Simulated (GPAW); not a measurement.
The system is W.

```
CELL_PARAMETERS angstrom
-1.58234 1.58234 1.58234
1.58234 -1.58234 1.58234
1.58234 1.58234 -1.58234
ATOMIC_POSITIONS crystal
W 0.00000 0.00000 0.00000
```

* Program: GPAW 26.7.0
* Task: relaxation of cell and atoms
* Functional: PBEsol
* Dispersion: D3
* Potentials or basis: PAW data sets generated in the run's folder for this functional
* Cutoff: 600 eV
* Basis: pw
* k mesh: 12 × 12 × 12
* Occupations: fermi-dirac, width 0.05 eV
* Spin: no spin polarisation

At the start: pressure -9.9 GPa; volume 15.85 Å³/atom.

Question: How do energy, volume and symmetry change on relaxing?

Answer: Over 3 steps the energy falls by 15.4 meV/atom and the volume is 15.36 Å³/atom (-3.1 %); space group Im-3m (No. 229, to 0.05 Å).

Step by step:
```
step  energy change (eV)  largest force (eV/Å)  pressure (GPa)  volume (Å³)
   1              0.0000                0.0000           -9.90        15.85
   2             -0.0136                0.0000            3.52        15.20
   3             -0.0154                0.0000           -0.10        15.36
```

Final structure:
```yaml
crystal:
  lattice:
    - [-1.56591, 1.56591, 1.56591]
    - [1.56591, -1.56591, 1.56591]
    - [1.56591, 1.56591, -1.56591]
  atoms:
    - { symbol: W, position: [0.00000, 0.00000, 0.00000] }
```

Caveat: the real-space grid changes only in steps as the cell moves; pairwise dispersion overbinds metals, which lowers pressure and volume.

Time and hardware: a run of the PBEsol+D3 cell relaxation behind this took 24 s on one thread of Arm Neoverse V2. The host was shared with other jobs.
